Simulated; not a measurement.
**MnHg: pressure against volume**

MnHg, Pm-3m, a = 3.324 Å. The structure is a COD entry; whether it is the stable form wasn't checked. The program: PBE, PAW, 420 eV, Γ-centred 12×12×12 mesh on 2 atoms, Gaussian smearing 0.10 eV; collinear spin, largest moment 3.9 μB. Shape and atoms are relaxed at each volume; pressure is positive in compression.

| V (Å³/atom) | P (GPa) |
| --- | --- |
| 17.264 | 4.76 |
| 17.815 | 2.43 |
| 18.366 | 0.00 |
| 18.917 | -2.11 |
| 19.468 | ? |

Task: Take V0 = 18.366 Å³/atom, fit the third-order Birch–Murnaghan form to the other rows, and predict the missing pressure.

Result: With the Eulerian strain f = ½[(V0/V)^(2/3) − 1] and y = P/[3f(1 + 2f)^(5/2)], the form is the line y = B0 + 1.5 B0 (B0′ − 4) f. Rows (f, y): 0.02106, 68.0; 0.01026, 75.0; -0.00976, 75.7. Means f = 0.007187, y = 72.900; Σ(Δf)² = 0.0004891, ΣΔfΔy = -0.1090; the slope is their ratio. y = 74.50 − 222.8 f GPa, so B0 = 74.5 GPa and B0′ = 4 + 2 × (-222.8)/(3 × 74.50) = 2.01. At V = 19.468, f = -0.01905, y = 78.74 and P = -4.08 GPa. The run gave -3.79 GPa, so the fit is 0.29 GPa too low, 3.4 % of the span of the series, against an rms of 0.09 GPa on the fitted rows. The row lies outside the fitted range. The records show no cause, and too few rows are left to test a further term.

Only parallel moments were tried here. Spin–orbit coupling is left out, which can shift energies with elements as heavy as these.

Wall time of the runs with 2 atoms in the input, where recorded: PBE fixed-volume relaxation (4 runs), 39 to 42 s each on one thread of Arm Neoverse V2; PBE cell relaxation, 1.7 min on one thread of Intel Xeon Platinum 8488C (Sapphire Rapids). The times give a sense of scale, and aren't a controlled comparison. The hosts were shared with other jobs. The program was a development build.
